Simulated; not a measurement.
# TaS2: stress in a strained cell, part 2 of 2

TaS2 is deformed so: zz strain of +3 %. What stress and forces result, by LAPW, PAW and all-electron datasets made for the crystal?

DFT PBEsol; a database cell (COD). «Crystal datasets» are all-electron PAW datasets made for this crystal.

### 5 Datasets made for this crystal

File input.yaml:

```yaml
crystal:
  lattice:
    - [3.3140007846, 0.0, 0.0]
    - [-1.6570003923, 2.8700088676, 0.0]
    - [0.0, 0.0, 12.45991]
  atoms:
    - { symbol: Ta, position: [0.0, 0.0, 0.25] }
    - { symbol: Ta, position: [0.0, 0.0, 0.75] }
    - { symbol: S, position: [0.3333333333, 0.6666666667, 0.1212] }
    - { symbol: S, position: [0.6666666667, 0.3333333333, 0.6212] }
    - { symbol: S, position: [0.3333333333, 0.6666666667, 0.3788] }
    - { symbol: S, position: [0.6666666667, 0.3333333333, 0.8788] }
kpoints:
  mp_grid: { grid: [7, 7, 2] }
scf:
  occupations: { method: fermi_dirac, width: 0.01 }
hamiltonian:
  xc: pbesol
  pseudopotentials: { kind: all_electron, datasets: crystal }
output:
  forces: true
  stress: true
  eigenvalues: true
  efg: { contact_densities: true }
```

On the command line:

```sh
> dft run input.yaml --threads 2 --pin off --max-ram 8192MiB --backend cpu --events-out ev --progress --plain --runs-dir out
```

What it wrote:

```text
hamiltonian.pseudopotentials.datasets: crystal makes datasets for this crystal and solves the spheres of its atoms anew in each pass: cutoff 400.0 eV, the density's 1600.0 eV; for an error of 0.50 meV an atom under PBE, 3.0 meV for the cell; an energy difference from a run of another recipe may be off by several times the error for the cell, under r2SCAN by more, where some 0.1 meV an atom stays at smaller errors; S in spheres of 1.117 Å, 6 of its electrons in bands; Ta in spheres of 1.376 Å, 27 of its electrons in bands
band count auto-derived: 51 (N_el = 78.0; filled up to band 39; 47 by the electrons, moments and atoms)
Ta: output.efg is read without spin–orbit coupling, which moves field gradients at and beside such atoms by some per cent and up to a factor of two; PAW files take it under magnetization.noncollinear and magnetization.spin_orbit
Engine: dft
Pseudopotentials: kind: all_electron
Pseudopotential: Ta, paw, valence charge 27, recommended cutoff 400 eV (normal), Koelling and Harmon's equation, gaussian nucleus
Pseudopotential: S, paw, valence charge 6, recommended cutoff 400 eV (normal), Koelling and Harmon's equation, gaussian nucleus
Functional definition: PBEsol
  exchange = pbesol_x
  correlation = pbesol_c
Crystal: 6 atoms, lattice volume = 118.509 Å³
Basis set: ecut = 400 eV, 2177 PW (Γ), exchange–correlation on 48×48×180 points (8 copies of the dense FFT grid, shifted against one another)
Bands: 51, of which v1, the nominal top of the filled ones, is band 39 counted from 1 (38 counted from 0)
Symmetry: 24 space group operations
Space group: P63/mmc (ITA 194), of the structure as read, at distance tolerance 4.9e-5 Å
k-points: 16 of 98
Non-local potential: Ta, projectors of the file, l = 0: 2, l = 1: 2, l = 2: 1, l = 3: 2
Non-local potential: S, projectors of the file, l = 0: 1, l = 1: 1, l = 2: 2
PAW form: soft (Blöchl's): semilocal exchange-correlation on the pseudo side does not see the compensation charge
PAW one-centre angular grid: Ta, 590 points (default); XC on its mesh's 1823 points in the sphere
PAW one-centre angular grid: S, 110 points (default); XC on its mesh's 1919 points in the sphere
Initial density: superposition of atomic densities (neutral atoms: chi_scale 0, normalization atom)
Initial wavefunctions: pseudopotential atomic-orbital guess
Functional: x = pbesol(κ = 0.804, μ = 0.12345679012345678), c = pbesol(β = 0.046)
iter 1 solved again at ethr=1.52e-2 eV; its pass at ethr=1.00e-1 eV (dr2=1.18e1 eV) is discarded
SCF iter   1: F=—  HF=-892278.401259 eV  |F-HF|=—  |Δ(HF+E_count)|=         —  Δρ=7.26e-2  dr2=1.12e1  ethr=1.52e-2  ⟨swp⟩=2.5  Hψ=4099  notcnv=0
preconditioner: auto → LDOS  [insulator: Δε(μ)=0.124 eV  Ē_g=15.778 eV  σ=0.010 eV  W_gap=0.71  n_scr=40 (ndim 8)  ℏωp=26.9 eV  f_vac=0.022  D(μ)=6.06/eV (n_scr^D=66)  ε∞_Penn≈3.9  β→1.0]
SCF iter   2: F=—  HF=-892275.639386 eV  |F-HF|=—  |Δ(HF+E_count)|=    2.76e0  Δρ=3.85e-2  dr2=2.32e0  ethr=1.43e-2  ⟨swp⟩=3.5  Hψ=2064  notcnv=0
SCF iter   3: F=—  HF=-892275.615458 eV  |F-HF|=—  |Δ(HF+E_count)|=   2.39e-2  Δρ=1.98e-2  dr2=9.21e-1  ethr=2.98e-3  ⟨swp⟩=3.4  Hψ=2040  notcnv=0  defer=3
iter 4 solved again at ethr=1.08e-4 eV; its pass at ethr=1.18e-3 eV (dr2=8.45e-2 eV) is discarded
SCF iter   4: F=—  HF=-892275.460412 eV  |F-HF|=—  |Δ(HF+E_count)|=   1.55e-1  Δρ=6.69e-3  dr2=8.29e-2  ethr=1.08e-4  ⟨swp⟩=2.9  Hψ=3738  notcnv=0  defer=6
SCF iter   5: F=—  HF=-892275.425981 eV  |F-HF|=—  |Δ(HF+E_count)|=   3.44e-2  Δρ=2.81e-3  dr2=2.21e-2  ethr=1.06e-4  ⟨swp⟩=2.7  Hψ=1645  notcnv=0  defer=5
SCF iter   6: F=—  HF=-892275.427880 eV  |F-HF|=—  |Δ(HF+E_count)|=   1.90e-3  Δρ=1.06e-3  dr2=2.20e-3  ethr=2.83e-5  ⟨swp⟩=4.3  Hψ=2137  notcnv=0  defer=6
SCF iter   7: F=—  HF=-892275.427585 eV  |F-HF|=—  |Δ(HF+E_count)|=   2.95e-4  Δρ=6.18e-4  dr2=4.66e-4  ethr=2.82e-6  ⟨swp⟩=3.4  Hψ=1547  notcnv=0  defer=7
SCF iter   8: F=—  HF=-892275.427592 eV  |F-HF|=—  |Δ(HF+E_count)|=   7.26e-6  Δρ=1.36e-4  dr2=1.90e-5  ethr=5.97e-7  ⟨swp⟩=3.2  Hψ=1899  notcnv=0  defer=6
SCF iter   9: F=—  HF=-892275.427606 eV  |F-HF|=—  |Δ(HF+E_count)|=   1.43e-5  Δρ=3.04e-5  dr2=1.11e-6  ethr=2.43e-8  ⟨swp⟩=3.4  Hψ=1676  notcnv=0  defer=5
SCF iter  10: F=—  HF=-892275.427606 eV  |F-HF|=—  |Δ(HF+E_count)|=   1.05e-7  Δρ=8.29e-6  dr2=8.55e-8  ethr=1.42e-9  ⟨swp⟩=3.3  Hψ=1677  notcnv=0  defer=4
SCF iter  11: F=-892275.427606 eV  HF=-892275.427606 eV  |F-HF|=2.79e-9  |Δ(HF+E_count)|=   8.73e-9  Δρ=2.41e-6  dr2=5.90e-9  ethr=1.10e-10  ⟨swp⟩=3.2  Hψ=1522  notcnv=0  defer=3
SCF 1 converged in 11 iterations: F = -892275.427608 eV  dr2 = 5.90e-9
  Residual-converged pass: ⟨swp⟩=3.0  Hψ=1385  notcnv=0  max |occ|·‖R‖ = 6.6e-6 eV (tolerance 6.7e-6 eV)  dr2=5.35e-9  dr2_onsite=2.19e-9  max |Δocc| = 2.1e-10
SCF converged after 11 iterations
Free energy (F): -892275.427608 eV
Harris-Foulkes:  -892275.427608 eV  (|F-HF|=2.79e-9)
Internal energy: -892275.425503 eV  (E = F + TS)
E sigma→0 (E₀):  -892275.426555 eV
Entropy (-TS):   -0.002104 eV (-0.351 meV/atom)
Past the cutoff: the bands carry plane waves up to 1.75 times it, of which those up to 1.5 times it add -0.000451 eV an atom, each by itself; the spheres take 0.000356 eV an atom off the energy for waves past 1.75 times it
By the cutoff:   a pressure is off by up to 0.007 GPa (1.2 times the spheres' own share and the shells' term, over an atom's volume, and 0.004 GPa: a bound that held against runs at twice the plane waves)
Past the cutoffs: a stress includes 0.0009 GPa for waves and charges beyond them, in addition to the slope of what the spheres take
In the spheres:  the bands' charges fall short by 5.0e-7 e at most (sound up to 1e-3)
Fermi energy:    11.641310 eV
--- Per-component energies (eV) ---
  The terms above E_closure are by the made datasets' own strengths, without shells solved beside the bands.
--- Forces (eV/Å), atoms counted from 1 ---
  atom   1  Ta     0.00000000    -0.00000000     0.00000000
  atom   2  Ta     0.00000000     0.00000000     0.00000000
  atom   3  S     -0.00000000    -0.00000000     0.90223428
  atom   4  S      0.00000000     0.00000000     0.90223428
  atom   5  S     -0.00000000    -0.00000000    -0.90223428
  atom   6  S      0.00000000     0.00000000    -0.90223428
  max |Σ_I F_I| component: 1.11e-16 eV/Å
--- Stress (GPa, compression-positive) ---
       -3.854343      -0.000000       0.000000
       -0.000000      -3.854343       0.000000
        0.000000       0.000000      -7.987162
  P = ⅓ Tr σ = -5.2319 GPa (-52.319 kbar)
--- PAW observables at the nuclei: V_zz in 10²¹ V/m², potentials from the cell's mean, atoms counted from 1 ---
  atom   1  Ta V_zz =   -15.017548   η = 0.0000   by run symmetry: allowed
            electrostatic potential = -14484.828416 V   contact ρ = 8140165.469826 e/Å³
  atom   2  Ta V_zz =   -15.017548   η = 0.0000   by run symmetry: allowed
            electrostatic potential = -14484.828416 V   contact ρ = 8140165.469826 e/Å³
  atom   3  S  V_zz =    -2.621812   η = 0.0000   by run symmetry: allowed
            electrostatic potential = -1635.392763 V   contact ρ = 19720.913627 e/Å³
  atom   4  S  V_zz =    -2.621812   η = 0.0000   by run symmetry: allowed
            electrostatic potential = -1635.392763 V   contact ρ = 19720.913627 e/Å³
  atom   5  S  V_zz =    -2.621812   η = 0.0000   by run symmetry: allowed
            electrostatic potential = -1635.392763 V   contact ρ = 19720.913627 e/Å³
  atom   6  S  V_zz =    -2.621812   η = 0.0000   by run symmetry: allowed
            electrostatic potential = -1635.392763 V   contact ρ = 19720.913627 e/Å³
--- Band table (eV; the first three rows and the last of 16) ---
  k-point 0: bands = ["-56.2668", "-56.2668", "-22.7884", "-22.7883", "-22.6513", "-22.6513", "-22.6513", "-22.6513", "-8.1433", "-8.1433", "-8.1144", "-8.1144", "-8.1128", "-8.1128", "-8.1128", "-8.1128", "-8.1127", "-8.1127", "-8.1024", "-8.1024", "-8.1024", "-8.1024", "-2.3983", "-2.1540", "-1.0655", "-0.6343", "5.5061", "6.5836", "8.9969", "9.4403", "9.4403", "9.4735", "9.4735", "10.5246", "10.5246", "10.5568", "10.5568", "11.2062", "12.0703", "13.1129", "14.8345", "14.8345", "14.8424", "14.8424", "14.9449", "14.9449"]
  k-point 1: bands = ["-56.2668", "-56.2668", "-22.7884", "-22.7884", "-22.6513", "-22.6513", "-22.6513", "-22.6513", "-8.1433", "-8.1433", "-8.1144", "-8.1144", "-8.1128", "-8.1128", "-8.1128", "-8.1128", "-8.1127", "-8.1127", "-8.1024", "-8.1024", "-8.1024", "-8.1024", "-2.2920", "-2.2920", "-0.8373", "-0.8373", "5.9601", "5.9601", "9.4566", "9.4566", "9.4566", "9.4566", "9.9826", "9.9826", "10.5410", "10.5410", "10.5410", "10.5410", "12.8007", "12.8007", "14.8254", "14.8254", "14.8254", "14.8254", "14.9912", "14.9912"]
  k-point 2: bands = ["-56.2641", "-56.2641", "-22.7772", "-22.7771", "-22.7116", "-22.7116", "-22.6652", "-22.6652", "-8.1397", "-8.1397", "-8.1164", "-8.1164", "-8.1151", "-8.1151", "-8.1112", "-8.1112", "-8.1111", "-8.1111", "-8.1044", "-8.1044", "-8.1028", "-8.1028", "-2.1150", "-1.8744", "-0.9489", "-0.5540", "5.8636", "6.9255", "8.6086", "8.6494", "8.6750", "9.6709", "9.6984", "9.7263", "10.0775", "10.1553", "10.2955", "11.2184", "11.9714", "12.4721", "14.3227", "14.6573", "14.8358", "14.8576", "15.0359", "15.0619"]
  k-point 15: bands = ["-56.2509", "-56.2509", "-22.9050", "-22.9050", "-22.8186", "-22.8186", "-22.7233", "-22.7233", "-8.1334", "-8.1334", "-8.1223", "-8.1223", "-8.1147", "-8.1147", "-8.1105", "-8.1105", "-8.1077", "-8.1077", "-8.1071", "-8.1071", "-8.1035", "-8.1035", "-0.3508", "-0.3508", "-0.1524", "-0.1524", "6.7475", "6.7475", "6.8509", "6.8509", "7.9920", "7.9920", "8.3843", "8.3843", "8.8223", "8.8223", "9.8849", "9.8849", "12.1152", "12.1152", "14.4893", "14.4893", "15.5013", "15.5013", "16.3041", "16.3041"]
```

Run time: 10 s. Hardware: 2 threads of Intel Xeon 6975P-C (Granite Rapids), shared host; peak memory 0.92 GiB.

In short: pressure -5.23 GPa; no gap; largest force 0.902 eV/Å; Vzz Ta1 -15.02 (η = 0.00), S3 -2.62 (η = 0.00) (10²¹ V/m²).

### 6 Side by side

Stress (GPa, compression positive):

| method | xx | yy | zz | yz | xz | xy |
| --- | --- | --- | --- | --- | --- | --- |
| LAPW | -3.85 | -3.85 | -7.99 | 0.00 | 0.00 | 0.00 |
| PAW | -3.91 | -3.91 | -8.03 | 0.00 | 0.00 | 0.00 |
| crystal datasets | -3.85 | -3.85 | -7.99 | 0.00 | 0.00 | 0.00 |

Forces (eV/Å):

| atom | LAPW x | LAPW y | LAPW z | PAW x | PAW y | PAW z | crystal datasets x | crystal datasets y | crystal datasets z |
| --- | --- | --- | --- | --- | --- | --- | --- | --- | --- |
| Ta1 | 0.000 | 0.000 | 0.000 | 0.000 | 0.000 | 0.000 | 0.000 | 0.000 | 0.000 |
| Ta2 | 0.000 | 0.000 | 0.000 | 0.000 | 0.000 | 0.000 | 0.000 | 0.000 | 0.000 |
| S3 | 0.000 | 0.000 | 0.903 | 0.000 | 0.000 | 0.906 | 0.000 | 0.000 | 0.902 |
| S4 | 0.000 | 0.000 | 0.903 | 0.000 | 0.000 | 0.906 | 0.000 | 0.000 | 0.902 |
| S5 | 0.000 | 0.000 | -0.903 | 0.000 | 0.000 | -0.906 | 0.000 | 0.000 | -0.902 |
| S6 | 0.000 | 0.000 | -0.903 | 0.000 | 0.000 | -0.906 | 0.000 | 0.000 | -0.902 |

```
          method  pressure (GPa)  largest force (eV/Å)  Vzz Ta1 (10²¹ V/m²)  Vzz S3 (10²¹ V/m²)  SCF cycles, all passes
            LAPW           -5.23                 0.903                    –                   –                       9
             PAW           -5.28                 0.906               -15.62               -2.63                       7
crystal datasets           -5.23                 0.902               -15.02               -2.62                      11
```

### 7 Summary of results

The summary covers parts 1 to 2.

```
                                 quantity                                              value
                                 pressure  LAPW -5.23, PAW -5.28, crystal datasets -5.23 GPa
largest shear or deviatoric stress (LAPW)                                           2.76 GPa
```

In words: The largest part of the stress beyond the pressure is 2.76 GPa in size, in the zz component; the atoms are carried along and not relaxed. No run of the undeformed cell stands beside it, so the pressure holds what the given cell had before the change. PAW: stress within 0.05 GPa of LAPW, forces within 3 meV/Å. Crystal datasets: stress within 0.01 GPa of LAPW, forces within 1 meV/Å. Spin-orbit coupling is left out, though the cell holds Ta; in elements this heavy it can shift bands and gaps by tenths of an eV.
